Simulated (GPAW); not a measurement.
# GaN (F-43m) in GPAW: further runs

Aim: see how the results for GaN move with the level of theory and the settings. Levels: LDA, PBE. Tasks: relaxation of cell and atoms, single point.

All numbers are computed with GPAW 26.7.0; they aren't measurements. Logs are shortened: lines on timing, memory, paths and dates and some standing lists are left out, and cuts for length are marked. The log counts tension as positive stress, the text compression.

## (1) The structure

The structure is cubic, space group F-43m (No. 216). The conventional cell has a = 4.507 Å, b = 4.507 Å, c = 4.507 Å, α = 90.00°, β = 90.00°, γ = 90.00°. Ga (site symmetry -43m) has 4 N at 1.95 Å as nearest neighbours. Around N (site symmetry -43m) lie 4 Ga at 1.95 Å.

The cell is a database's computed one.

## (2) Relaxation of cell and atoms, LDA (volume scaled by 0.92)

Input file run.py:

```python
from ase import Atoms
from ase.filters import FrechetCellFilter
from ase.io import write
from ase.optimize import LBFGS
from gpaw import GPAW, PW

atoms = Atoms(['Ga', 'N'],
              cell=[[3.0995736, 0.0, 0.0],
                    [1.5497868, 2.6843094785, 0.0],
                    [1.5497868, 0.8947698262, 2.5307912467]],
              scaled_positions=[[0.0, 0.0, 0.0],
                                [0.25, 0.25, 0.25]],
              pbc=True)

calc = GPAW(mode=PW(800),
            xc='LDA',
            kpts={'size': (10, 10, 10), 'gamma': True},
            occupations={'name': 'improved-tetrahedron-method'},
            nbands=11,
            convergence={'density': 1e-05, 'forces': 0.0001},
            maxiter=150,
            txt='gpaw.txt')
atoms.calc = calc
opt = LBFGS(FrechetCellFilter(atoms), trajectory='relax.traj', logfile='-')
done = opt.run(fmax=0.01, steps=40)
calc.write('gs.gpw')
write('result.traj', atoms)
print('Converged:', done)
print('Cell:', atoms.cell.cellpar().round(4))
print('Volume:', round(atoms.get_volume(), 4))
print(atoms.get_scaled_positions().round(5))
```

Potentials or basis: the program's PAW data sets (release 1.2.1) made for this functional, pw.

Launch:

```sh
OMP_NUM_THREADS=1 python run.py
```

gpaw.txt:

```text
__  _  _
 | _ |_)|_||  |
 |__||  | ||/\| - 26.7.0

Input parameters:
  mode=PW(ecut=800.0),
  convergence={'density': 1e-05, 'forces': 0.0001},
  kpts=MonkhorstPack(size=(10, 10, 10), gamma=True),
  maxiter=150,
  nbands=11,
  occupations=Occupations(name='improved-tetrahedron-method'),
  xc=XC(name='LDA')

Diagonalizing LCAO Hamiltonian
Converting LCAO to pw mode

            N
       Ga

Atoms  # Å, Bohr magnetons
|   | symbol |        x |        y |        z |    initial magnetic moments |
|---|--------|----------|----------|----------|-----------------------------|
| 0 |     Ga | 0.000000 | 0.000000 | 0.000000 | ( 0.0000,  0.0000,  0.0000) |
| 1 |      N | 1.549787 | 0.894770 | 0.632698 | ( 0.0000,  0.0000,  0.0000) |

Unit cell  # Å
| periodic |        x |        y |        z |  lengths |    angles |
|----------|----------|----------|----------|----------|-----------|
|      yes | 3.099574 | 0.000000 | 0.000000 | 3.099574 | 60.000000 |
|      yes | 1.549787 | 2.684309 | 0.000000 | 3.099574 | 60.000000 |
|      yes | 1.549787 | 0.894770 | 2.530791 | 3.099574 | 60.000000 |

Number of symmetries: 24
Symmetry operations  # r_c * U_cc + t_c -> r_c
|    | kind |            matrix            |
|----|------|------------------------------|
|  0 |  E   |  1, 0, 0,  0, 1, 0,  0, 0, 1 |
|  1 |  σ   |  1, 0, 0,  0, 0, 1,  0, 1, 0 |
|  2 |  σ   |  1, 0,-1,  0, 1,-1,  0, 0,-1 |
|  3 |  C3  |  1, 0,-1,  0, 0,-1,  0, 1,-1 |
|  4 |  C3  |  1,-1, 0,  0,-1, 1,  0,-1, 0 |
|  5 |  σ   |  1,-1, 0,  0,-1, 0,  0,-1, 1 |
|  6 |  σ   |  0, 1, 0,  1, 0, 0,  0, 0, 1 |
|  7 |  C3  |  0, 1, 0,  0, 0, 1,  1, 0, 0 |
|  8 |  C2  |  0, 1,-1,  1, 0,-1,  0, 0,-1 |
|  9 |  S4  |  0, 1,-1,  0, 0,-1,  1, 0,-1 |
| 10 |  C3  |  0, 0, 1,  1, 0, 0,  0, 1, 0 |
| 11 |  σ   |  0, 0, 1,  0, 1, 0,  1, 0, 0 |
| 12 |  S4  |  0, 0,-1,  1, 0,-1,  0, 1,-1 |
| 13 |  C3  |  0, 0,-1,  0, 1,-1,  1, 0,-1 |
[... 113 lines left out ...]
density mixing:
  MSR1-Mixer
  Pratt-step length: 0.05
  Maximum mixing coefficient: 0.75
  Old densities: 10
  SVD Regularization: 0.005
  Good broyden scale: 1.0
  Trust region scale: 1.0
  Backstep threshold: 4.0
  History deletion threshold: 6.0
  Fourier metric: weight=20.0, sigma=0.015

occupation numbers:
  TetrahedronMethod(rcell=[[0.322625021712664, -0.1862676431330867, -0.13171111357436968], [0.0, 0.3725352862661734, -0.13171111358172977], [0.0, 0.0, 0.39513334073046913]], size=[10, 10, 10], bz2ibzmap=[28, 27, 26, 25, 24, 42, 23, 22, 21, 40, 27, 20, 19, 18, 25, 37, 35, 17, 16, 39, 26, 19, 15, 19, 26, 38, 14, 29, 14, 38, 25, 18, 19, 20, 27, 39, 16, 17, 35, 37, 24, 25, 26, 27, 28, 40, 21, 22, 23, 42, 42, 37, 38, 39, 40, 45, 33, 34, 35, 36, 23, 35, 14, 16, 21, 33, 21, 16, 14, 35, 22, 17, 29, 17, 22, 34, 16, 13, 16, 34, 21, 16, 14, 35, 23, 35, 14, 16, 21, 33, 40, 39, 38, 37, 42, 36, 35, 34, 33, 45, 27, 20, 19, 18, 25, 37, 35, 17, 16, 39, 20, 12, 11, 10, 9, 25, 43, 22, 13, 32, 19, 11, 8, 7, 10, 18, 38, 34, 16, 31, 18, 10, 7, 8, 11, 19, 31, 16, 34, 38, 25, 9, 10, 11, 12, 20, 32, 13, 22, 43, 37, 25, 18, 19, 20, 27, 39, 16, 17, 35, 35, 43, 38, 31, 32, 39, 44, 34, 29, 30, 17, 22, 34, 16, 13, 16, 34, 22, 17, 29, 16, 13, 16, 34, 22, 17, 29, 17, 22, 34, 39, 32, 31, 38, 43, 35, 30, 29, 34, 44, 26, 19, 15, 19, 26, 38, 14, 29, 14, 38, 19, 11, 8, 7, 10, 18, 38, 34, 16, 31, 15, 8, 6, 5, 4, 10, 26, 44, 21, 32, 19, 7, 5, 3, 5, 7, 19, 39, 33, 39, 26, 10, 4, 5, 6, 8, 15, 32, 21, 44, 38, 18, 10, 7, 8, 11, 19, 31, 16, 34, 14, 38, 26, 19, 15, 19, 26, 38, 14, 29, 29, 34, 44, 39, 32, 31, 38, 43, 35, 30, 14, 16, 21, 33, 21, 16, 14, 35, 23, 35, 38, 31, 32, 39, 44, 34, 29, 30, 35, 43, 25, 18, 19, 20, 27, 39, 16, 17, 35, 37, 18, 10, 7, 8, 11, 19, 31, 16, 34, 38, 19, 7, 5, 3, 5, 7, 19, 39, 33, 39, 20, 8, 3, 2, 1, 5, 11, 27, 45, 40, 27, 11, 5, 1, 2, 3, 8, 20, 40, 45, 39, 19, 7, 5, 3, 5, 7, 19, 39, 33, 16, 31, 19, 11, 8, 7, 10, 18, 38, 34, 17, 16, 39, 27, 20, 19, 18, 25, 37, 35, 35, 34, 33, 45, 40, 39, 38, 37, 42, 36, 37, 38, 39, 40, 45, 33, 34, 35, 36, 42, 24, 25, 26, 27, 28, 40, 21, 22, 23, 42, 25, 9, 10, 11, 12, 20, 32, 13, 22, 43, 26, 10, 4, 5, 6, 8, 15, 32, 21, 44, 27, 11, 5, 1, 2, 3, 8, 20, 40, 45, 28, 12, 6, 2, 0, 2, 6, 12, 28, 46, 40, 20, 8, 3, 2, 1, 5, 11, 27, 45, 21, 32, 15, 8, 6, 5, 4, 10, 26, 44, 22, 13, 32, 20, 12, 11, 10, 9, 25, 43, 23, 22, 21, 40, 28, 27, 26, 25, 24, 42, 42, 43, 44, 45, 46, 45, 44, 43, 42, 41, 42, 37, 38, 39, 40, 45, 33, 34, 35, 36, 37, 25, 18, 19, 20, 27, 39, 16, 17, 35, 38, 18, 10, 7, 8, 11, 19, 31, 16, 34, 39, 19, 7, 5, 3, 5, 7, 19, 39, 33, 40, 20, 8, 3, 2, 1, 5, 11, 27, 45, 45, 27, 11, 5, 1, 2, 3, 8, 20, 40, 33, 39, 19, 7, 5, 3, 5, 7, 19, 39, 34, 16, 31, 19, 11, 8, 7, 10, 18, 38, 35, 17, 16, 39, 27, 20, 19, 18, 25, 37, 36, 35, 34, 33, 45, 40, 39, 38, 37, 42, 23, 35, 14, 16, 21, 33, 21, 16, 14, 35, 35, 43, 38, 31, 32, 39, 44, 34, 29, 30, 14, 38, 26, 19, 15, 19, 26, 38, 14, 29, 16, 31, 19, 11, 8, 7, 10, 18, 38, 34, 21, 32, 15, 8, 6, 5, 4, 10, 26, 44, 33, 39, 19, 7, 5, 3, 5, 7, 19, 39, 21, 44, 26, 10, 4, 5, 6, 8, 15, 32, 16, 34, 38, 18, 10, 7, 8, 11, 19, 31, 14, 29, 14, 38, 26, 19, 15, 19, 26, 38, 35, 30, 29, 34, 44, 39, 32, 31, 38, 43, 22, 17, 29, 17, 22, 34, 16, 13, 16, 34, 17, 22, 34, 16, 13, 16, 34, 22, 17, 29, 29, 34, 44, 39, 32, 31, 38, 43, 35, 30, 17, 16, 39, 27, 20, 19, 18, 25, 37, 35, 22, 13, 32, 20, 12, 11, 10, 9, 25, 43, 34, 16, 31, 19, 11, 8, 7, 10, 18, 38, 16, 34, 38, 18, 10, 7, 8, 11, 19, 31, 13, 22, 43, 25, 9, 10, 11, 12, 20, 32, 16, 17, 35, 37, 25, 18, 19, 20, 27, 39, 34, 29, 30, 35, 43, 38, 31, 32, 39, 44, 21, 16, 14, 35, 23, 35, 14, 16, 21, 33, 16, 13, 16, 34, 22, 17, 29, 17, 22, 34, 14, 16, 21, 33, 21, 16, 14, 35, 23, 35, 35, 34, 33, 45, 40, 39, 38, 37, 42, 36, 23, 22, 21, 40, 28, 27, 26, 25, 24, 42, 35, 17, 16, 39, 27, 20, 19, 18, 25, 37, 14, 29, 14, 38, 26, 19, 15, 19, 26, 38, 16, 17, 35, 37, 25, 18, 19, 20, 27, 39, 21, 22, 23, 42, 24, 25, 26, 27, 28, 40, 33, 34, 35, 36, 42, 37, 38, 39, 40, 45, 40, 39, 38, 37, 42, 36, 35, 34, 33, 45, 39, 32, 31, 38, 43, 35, 30, 29, 34, 44, 38, 31, 32, 39, 44, 34, 29, 30, 35, 43, 37, 38, 39, 40, 45, 33, 34, 35, 36, 42, 42, 43, 44, 45, 46, 45, 44, 43, 42, 41, 36, 35, 34, 33, 45, 40, 39, 38, 37, 42, 35, 30, 29, 34, 44, 39, 32, 31, 38, 43, 34, 29, 30, 35, 43, 38, 31, 32, 39, 44, 33, 34, 35, 36, 42, 37, 38, 39, 40, 45, 45, 44, 43, 42, 41, 42, 43, 44, 45, 46], parallel_layout=<1x1x1>)

poisson solver:
  ecut: 6400.0  # eV

xc functional:
  name: None

convergence criteria:
- Maximum integral of absolute [dens]ity change: 1e-05 electrons / valence electron
- Maximum change in the atomic [forces] across last 2 cycles: 0.0001 eV/Ang OR
Maximum error relative to the maximum force is below inf
- Maximum [total energy] change in last 3 cyles: 0.0005 eV / valence electron
- Maximum integral of absolute [eigenst]ate change: 4e-08 eV^2 / valence electron
maximum number of iterations: 150
[... 54 lines left out ...]
Stress tensor  # eV/Ang^3
|         x |         y |         z |
|-----------|-----------|-----------|
| -0.143765 |  0.000000 |  0.000000 |
|  0.000000 | -0.143765 |  0.000000 |
|  0.000000 |  0.000000 | -0.143765 |

Forces  # eV/Ang
|        x |        y |        z |
|----------|----------|----------|
| -0.00000 | -0.00000 | -0.00000 |  # Ga   0
|  0.00000 |  0.00000 |  0.00000 |  # N    1

Interpolating wave functions to new cell

            N
       Ga

Atoms  # Å, Bohr magnetons
|   | symbol |         x |         y |         z |    initial magnetic moments |
|---|--------|-----------|-----------|-----------|-----------------------------|
| 0 |     Ga | -0.000000 | -0.000000 | -0.000000 | ( 0.0000,  0.0000,  0.0000) |
| 1 |      N |  1.566633 |  0.904496 |  0.639575 | ( 0.0000,  0.0000,  0.0000) |

Unit cell  # Å
| periodic |        x |         y |         z |  lengths |    angles |
|----------|----------|-----------|-----------|----------|-----------|
|      yes | 3.133266 | -0.000000 | -0.000000 | 3.133266 | 60.000000 |
|      yes | 1.566633 |  2.713488 | -0.000000 | 3.133266 | 60.000000 |
|      yes | 1.566633 |  0.904496 |  2.558301 | 3.133266 | 60.000000 |

Number of symmetries: 24
Symmetry operations  # r_c * U_cc + t_c -> r_c
|    | kind |            matrix            |
|----|------|------------------------------|
|  0 |  E   |  1, 0, 0,  0, 1, 0,  0, 0, 1 |
|  1 |  σ   |  1, 0, 0,  0, 0, 1,  0, 1, 0 |
|  2 |  σ   |  1, 0,-1,  0, 1,-1,  0, 0,-1 |
|  3 |  C3  |  1, 0,-1,  0, 0,-1,  0, 1,-1 |
|  4 |  C3  |  1,-1, 0,  0,-1, 1,  0,-1, 0 |
|  5 |  σ   |  1,-1, 0,  0,-1, 0,  0,-1, 1 |
|  6 |  σ   |  0, 1, 0,  1, 0, 0,  0, 0, 1 |
|  7 |  C3  |  0, 1, 0,  0, 0, 1,  1, 0, 0 |
|  8 |  C2  |  0, 1,-1,  1, 0,-1,  0, 0,-1 |
|  9 |  S4  |  0, 1,-1,  0, 0,-1,  1, 0,-1 |
| 10 |  C3  |  0, 0, 1,  1, 0, 0,  0, 1, 0 |
| 11 |  σ   |  0, 0, 1,  0, 1, 0,  1, 0, 0 |
| 12 |  S4  |  0, 0,-1,  1, 0,-1,  0, 1,-1 |
| 13 |  C3  |  0, 0,-1,  0, 1,-1,  1, 0,-1 |
[... 193 lines left out ...]
Stress tensor  # eV/Ang^3
|         x |         y |         z |
|-----------|-----------|-----------|
| -0.083796 | -0.000000 | -0.000000 |
| -0.000000 | -0.083796 |  0.000000 |
| -0.000000 |  0.000000 | -0.083796 |

Forces  # eV/Ang
|        x |        y |       z |
|----------|----------|---------|
| -0.00000 | -0.00000 | 0.00000 |  # Ga   0
| -0.00000 |  0.00000 | 0.00000 |  # N    1

Interpolating wave functions to new cell

            N
       Ga

Atoms  # Å, Bohr magnetons
|   | symbol |         x |         y |        z |    initial magnetic moments |
|---|--------|-----------|-----------|----------|-----------------------------|
| 0 |     Ga | -0.000000 | -0.000000 | 0.000000 | ( 0.0000,  0.0000,  0.0000) |
| 1 |      N |  1.592472 |  0.919414 | 0.650124 | ( 0.0000,  0.0000,  0.0000) |

Unit cell  # Å
| periodic |        x |        y |         z |  lengths |    angles |
|----------|----------|----------|-----------|----------|-----------|
|      yes | 3.184944 | 0.000000 |  0.000000 | 3.184944 | 60.000000 |
|      yes | 1.592472 | 2.758243 | -0.000000 | 3.184944 | 60.000000 |
|      yes | 1.592472 | 0.919414 |  2.600496 | 3.184944 | 60.000000 |

Number of symmetries: 24
Symmetry operations  # r_c * U_cc + t_c -> r_c
|    | kind |            matrix            |
|----|------|------------------------------|
|  0 |  E   |  1, 0, 0,  0, 1, 0,  0, 0, 1 |
|  1 |  σ   |  1, 0, 0,  0, 0, 1,  0, 1, 0 |
|  2 |  σ   |  1, 0,-1,  0, 1,-1,  0, 0,-1 |
|  3 |  C3  |  1, 0,-1,  0, 0,-1,  0, 1,-1 |
|  4 |  C3  |  1,-1, 0,  0,-1, 1,  0,-1, 0 |
|  5 |  σ   |  1,-1, 0,  0,-1, 0,  0,-1, 1 |
|  6 |  σ   |  0, 1, 0,  1, 0, 0,  0, 0, 1 |
|  7 |  C3  |  0, 1, 0,  0, 0, 1,  1, 0, 0 |
|  8 |  C2  |  0, 1,-1,  1, 0,-1,  0, 0,-1 |
|  9 |  S4  |  0, 1,-1,  0, 0,-1,  1, 0,-1 |
| 10 |  C3  |  0, 0, 1,  1, 0, 0,  0, 1, 0 |
| 11 |  σ   |  0, 0, 1,  0, 1, 0,  1, 0, 0 |
| 12 |  S4  |  0, 0,-1,  1, 0,-1,  0, 1,-1 |
| 13 |  C3  |  0, 0,-1,  0, 1,-1,  1, 0,-1 |
[... 194 lines left out ...]
Stress tensor  # eV/Ang^3
|         x |         y |         z |
|-----------|-----------|-----------|
| -0.007814 |  0.000000 | -0.000000 |
|  0.000000 | -0.007814 |  0.000000 |
|  0.000000 |  0.000000 | -0.007814 |

Forces  # eV/Ang
|        x |       y |        z |
|----------|---------|----------|
|  0.00000 | 0.00000 | -0.00000 |  # Ga   0
| -0.00000 | 0.00000 |  0.00000 |  # N    1

Interpolating wave functions to new cell

            N
       Ga

Atoms  # Å, Bohr magnetons
|   | symbol |         x |         y |         z |    initial magnetic moments |
|---|--------|-----------|-----------|-----------|-----------------------------|
| 0 |     Ga | -0.000000 | -0.000000 | -0.000000 | ( 0.0000,  0.0000,  0.0000) |
| 1 |      N |  1.595303 |  0.921049 |  0.651280 | ( 0.0000,  0.0000,  0.0000) |

Unit cell  # Å
| periodic |        x |        y |         z |  lengths |    angles |
|----------|----------|----------|-----------|----------|-----------|
|      yes | 3.190606 | 0.000000 |  0.000000 | 3.190606 | 60.000000 |
|      yes | 1.595303 | 2.763146 | -0.000000 | 3.190606 | 60.000000 |
|      yes | 1.595303 | 0.921049 |  2.605119 | 3.190606 | 60.000000 |

Number of symmetries: 24
Symmetry operations  # r_c * U_cc + t_c -> r_c
|    | kind |            matrix            |
|----|------|------------------------------|
|  0 |  E   |  1, 0, 0,  0, 1, 0,  0, 0, 1 |
|  1 |  σ   |  1, 0, 0,  0, 0, 1,  0, 1, 0 |
|  2 |  σ   |  1, 0,-1,  0, 1,-1,  0, 0,-1 |
|  3 |  C3  |  1, 0,-1,  0, 0,-1,  0, 1,-1 |
|  4 |  C3  |  1,-1, 0,  0,-1, 1,  0,-1, 0 |
|  5 |  σ   |  1,-1, 0,  0,-1, 0,  0,-1, 1 |
|  6 |  σ   |  0, 1, 0,  1, 0, 0,  0, 0, 1 |
|  7 |  C3  |  0, 1, 0,  0, 0, 1,  1, 0, 0 |
|  8 |  C2  |  0, 1,-1,  1, 0,-1,  0, 0,-1 |
|  9 |  S4  |  0, 1,-1,  0, 0,-1,  1, 0,-1 |
| 10 |  C3  |  0, 0, 1,  1, 0, 0,  0, 1, 0 |
| 11 |  σ   |  0, 0, 1,  0, 1, 0,  1, 0, 0 |
| 12 |  S4  |  0, 0,-1,  1, 0,-1,  0, 1,-1 |
| 13 |  C3  |  0, 0,-1,  0, 1,-1,  1, 0,-1 |
[... 193 lines left out ...]
Stress tensor  # eV/Ang^3
|         x |         y |         z |
|-----------|-----------|-----------|
| -0.000524 |  0.000000 |  0.000000 |
| -0.000000 | -0.000524 |  0.000000 |
|  0.000000 |  0.000000 | -0.000524 |

Forces  # eV/Ang
|       x |        y |        z |
|---------|----------|----------|
| 0.00000 |  0.00000 |  0.00000 |  # Ga   0
| 0.00000 | -0.00000 | -0.00000 |  # N    1

# Writing to gs.gpw (mode='')
```

It took 37 s on 1 thread of Intel Xeon Platinum 8375C at 2.90GHz (Ice Lake), shared host; peak memory 0.2 GiB.

What came out:

| Quantity | Value |
| --- | --- |
| Free energy | -13.8810 eV |
| Relaxed volume | 11.48 Å³/atom |
| Relaxed cell | a = 3.191 Å, b = 3.191 Å, c = 3.191 Å, α = 60.00°, β = 60.00°, γ = 60.00° |
| Space group after relaxing (to 0.05 Å) | F-43m (No. 216) |
| Energy gained by relaxing | 67.7 meV/atom |
| Ionic steps | 4 |
| Pressure after relaxing | 0.1 GPa |
| Band gap on the k mesh | 1.86 eV, direct |

Step by step:
```tsv
step	energy change (eV)	largest force (eV/Å)	pressure (GPa)	volume (Å³)
1	0.0000	0.0000	23.03	21.06
2	-0.0816	0.0000	13.43	21.75
3	-0.1345	0.0000	1.25	22.84
4	-0.1354	0.0000	0.08	22.97
```

Final structure:
```
CELL_PARAMETERS angstrom
3.19061 0.00000 0.00000
1.59530 2.76315 0.00000
1.59530 0.92105 2.60512
ATOMIC_POSITIONS crystal
Ga 0.00000 0.00000 0.00000
N 0.25000 0.25000 0.25000
```

Caveat: the data sets keep Ga 3d, Li 1s and Be 1s frozen, and some such compounds lay over 1.5 % in volume off other programs; the real-space grid changes only in steps as the cell moves.

## (3) Single point, PBE

Input file run.py:

```python
from ase.dft.bandgap import bandgap
from ase.io import write
from ase.spacegroup import crystal
from ase.units import GPa
from gpaw import GPAW, PW

# Ga 4a
# N 4d
atoms = crystal(['Ga', 'N'],
                basis=[[0.0, 0.0, 0.0],
                       [0.25, 0.25, 0.75]],
                spacegroup=216, setting=1,  # F-43m
                cellpar=[4.50700122, 4.50700122, 4.50700122, 90.0, 90.0, 90.0],
                primitive_cell=True)

calc = GPAW(mode=PW(800),
            xc='PBE',
            kpts={'size': (13, 13, 13), 'gamma': True},
            occupations={'name': 'fermi-dirac', 'width': 0.05},
            nbands=11,
            convergence={'density': 1e-05, 'energy': 1e-05},
            maxiter=60,
            txt='gpaw.txt')
atoms.calc = calc
energy = atoms.get_potential_energy()
forces = atoms.get_forces()
stress = atoms.get_stress()
calc.write('gs.gpw')
write('result.traj', atoms)
print(f'Energy: {energy:.6f} eV')
print('Forces (eV/A):')
print(forces.round(4))
print('Stress (GPa):', (stress / GPa).round(3))
print('Fermi level:', round(calc.get_fermi_level(), 4), 'eV')
print(f'Gap: {bandgap(calc)[0]:.4f} eV, direct: {bandgap(calc, direct=True)[0]:.4f} eV')
```

Potentials or basis: GPAW PAW data sets (gpaw-data 1.2.1), pw.

Launch:

```sh
OMP_NUM_THREADS=1 python run.py
```

It took 24 s on 1 thread of Arm Neoverse V1, shared host; peak memory 0.17 GiB.

It converged, with:

```
Free energy            : -12.0824 eV
Pressure               : 12.6 GPa
Band gap on the k mesh : 1.84 eV, direct
```

Levels at points of the mesh, in eV from the valence-band top:
| k point | band 2 | band 3 | band 4 | band 5 | band 6 | band 7 |
| --- | --- | --- | --- | --- | --- | --- |
| (0.00, 0.00, 0.00) | 0.00 | 0.00 | 0.00 | 1.84 | 10.41 | 10.41 |

Caveat: the data sets keep Ga 3d, Li 1s and Be 1s frozen, and some such compounds lay over 1.5 % in volume off other programs.
